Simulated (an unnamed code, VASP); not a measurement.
**One calculation of AlPt, two programs**

```xyz
2
Lattice="3.0595 0.0000 0.0000 0.0000 3.0568 0.0000 0.0000 0.0000 3.0656" Properties=species:S:1:pos:R:3 pbc="T T T"
Al    0.0000    0.0000    0.0000
Pt    1.5297    1.5284    1.5328
```

Change from the starting cell: all atoms moved at random, sigma 0.15 Å a component; relaxed back.

Alike in both runs: functional PBEsol; k mesh 12 × 12 × 12; occupations gaussian, width 0.15 eV; no spin polarisation.

The unnamed code relaxed the structure, and its values are those at the end. VASP's run is a single point on that final structure, the one shown.

|  | VASP | unnamed code |
| --- | --- | --- |
| version | VASP 6.6.1 | unnamed code |
| potentials or method | VASP PAW PBE potentials, release 64 (Al, Pt) | scalar-relativistic, plane waves, PAW |
| plane-wave cutoff (eV) | 520 | 420 |
| valence electrons in the cell | 13 | 21 |

The unnamed code gave:

```
gap on the k mesh at the Fermi level (eV) : none
pressure (GPa)                            : 0.0
```

Question: What did VASP give for the same quantities?

Answer: gap on the k mesh at the Fermi level (eV): none; pressure (GPa): -0.1.

A gap of «none» marks a metal or a gap that the smearing closes. The functional is the same, so the differences come from potentials, cutoffs and numerics. The two sets of potentials don't hold the same shells in valence.

Caveats: the PAW data sets were made with another functional, which shifts forces and pressure a little (VASP). Spin-orbit coupling is left out, which matters for the levels of Pt.

Time and hardware:

|  | unnamed code | VASP |
| --- | --- | --- |
| wall time | 206 s | not given |
| run on | 1 thread | 1 core |
| processor | Arm Neoverse V2 | Intel Xeon 6975P-C (Granite Rapids) |
| launch command | `dft run input.yaml --threads 1 --pin off --max-ram 2560MiB --backend cpu --events-out ev --progress --plain --runs-dir out` | `mpirun -np 1 vasp_std > vasp.out` |

Each run was timed once on a shared host, so it is rough. The unnamed code's time covers its whole relaxation, of 6 steps. The unnamed code was a development build. These times show the scale of the cost.
